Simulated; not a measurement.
Crystal: TlCrSe2.

```
Tl Se Cr
1.0
     1.66023    0.95853    9.53722
    -1.66023    0.95853    9.53722
     0.00000   -1.91706    9.53722
Tl Se Cr
1 2 1
Direct
  0.83733 0.83733 0.83733
  0.72358 0.72358 0.72358
  0.61719 0.61719 0.61719
  0.00390 0.00390 0.00390
```

The cell comes from a database or a generator and needn't be the stable form of this composition.

* Program: an electronic-structure code
* Task: single point
* Functional: PBE
* Potentials or basis: built-in PAW
* Cutoff: 420 eV (not typed: the program's choice for these potentials)
* k mesh: 9 × 9 × 9
* Occupations: fermi-dirac, width 0.05 eV
* Spin: collinear spin, ferromagnetic start
* Starting moments: [0.0, 0.0, 0.0, 3.0] μB

On this cell: pressure 0.0 GPa; largest force 0.020 eV/Å; net moment -0.37 μB per cell; site moments Tl -0.01; Se +0.03; Cr -0.43 μB; band gap on the k mesh none (metal or under the smearing width).

The same run follows on a disturbed copy (atoms moved at random, drawn with an rms of 0.05 Å):

```
Tl Se Cr
1.0
     1.66023    0.95853    9.53722
    -1.66023    0.95853    9.53722
     0.00000   -1.91706    9.53722
Tl Se Cr
1 2 1
Direct
  0.83606 0.84615 0.83030
  0.72974 0.73727 0.70132
  0.61351 0.61348 0.62563
  0.00523 0.99520 0.01634
```

**Question.** What changes?

**Answer.** The energy (extrapolated to zero smearing) moves by +17.0 meV/atom; pressure 0.8 GPa; largest force 1.389 eV/Å; net moment -0.37 μB per cell; site moments Tl -0.01; Se +0.03; Cr -0.42 μB; band gap on the k mesh none (metal or under the smearing width).

Forces in eV/Å, atoms in the order of the input:
```
Tl   0.000  0.003 -0.047
Se   0.189 -0.748  0.872
Se   0.107 -0.062  0.265
Cr  -0.296  0.808 -1.090
```

Stress tensor (GPa, compression positive):
```
 0.10  0.34  0.20
 0.34  1.54 -1.74
 0.20 -1.74  0.85
```

Time and hardware: of two timed runs behind this (PBE single point; inputs of 4 atoms), the shorter needed 60 s of wall time and the longer 3.2 min, on 2 threads of Arm Neoverse V1. Launch command: `dft run input.yaml --threads 2 --pin off --max-ram 5120MiB --backend cpu --events-out ev --progress --plain --runs-dir out`. The hosts were shared with other jobs. The program was a development build.
